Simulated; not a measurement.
Na₃SO₄F: reading a single point

```yaml
crystal:
  lattice:
    - [4.82600, 0.00000, 0.00000]
    - [-0.15159, 4.82362, 0.00000]
    - [-0.15159, -0.15643, 4.82108]
  atoms:
    - { symbol: Na, position: [0.50000, 0.50000, 0.00000] }
    - { symbol: Na, position: [0.00000, 0.50000, 0.50000] }
    - { symbol: Na, position: [0.50000, 0.00000, 0.50000] }
    - { symbol: S, position: [0.49600, 0.49600, 0.49600] }
    - { symbol: O, position: [0.31500, 0.31500, 0.31500] }
    - { symbol: O, position: [0.67100, 0.67100, 0.32500] }
    - { symbol: O, position: [0.32500, 0.67100, 0.67100] }
    - { symbol: O, position: [0.67100, 0.32500, 0.67100] }
    - { symbol: F, position: [0.00000, 0.00000, 0.00000] }
```

The numbers come from plane-wave PAW DFT: PBE, no spin polarisation, 420 eV, 5×5×5 Γ-centred k points, fermi-dirac occupations (width 0.1 eV). Nothing was relaxed.

Is there a gap, and of what kind?

The gap is 3.83 eV, direct at the points sampled. A semilocal functional usually gives too small a gap.

Which orbitals make up the band edges?

Within 0.7 eV of the edges, the states project mainly on F p (96 %) below the gap and on Na s (67 %) and O s (20 %) above it.

Is it stable against the elements?

-1.10 eV an atom against the elements' usual phases (free molecules for gases, crystals otherwise, with no correction for O₂ or N₂), so it is bound against them; other compounds may still compete. Relaxing would lower it.

Which element gives electrons and which takes them?

Bader charges in e: Na +0.86, S +3.91, O -1.40, F -0.88. In the mean S gives up most and O takes most.

Origin: a database entry at a rescaled volume. Caveats: atoms or cell far from equilibrium.

Timing: the run behind this (9 atoms in its input) needed 2.2 min on one thread (processor not recorded). The program was a development build.
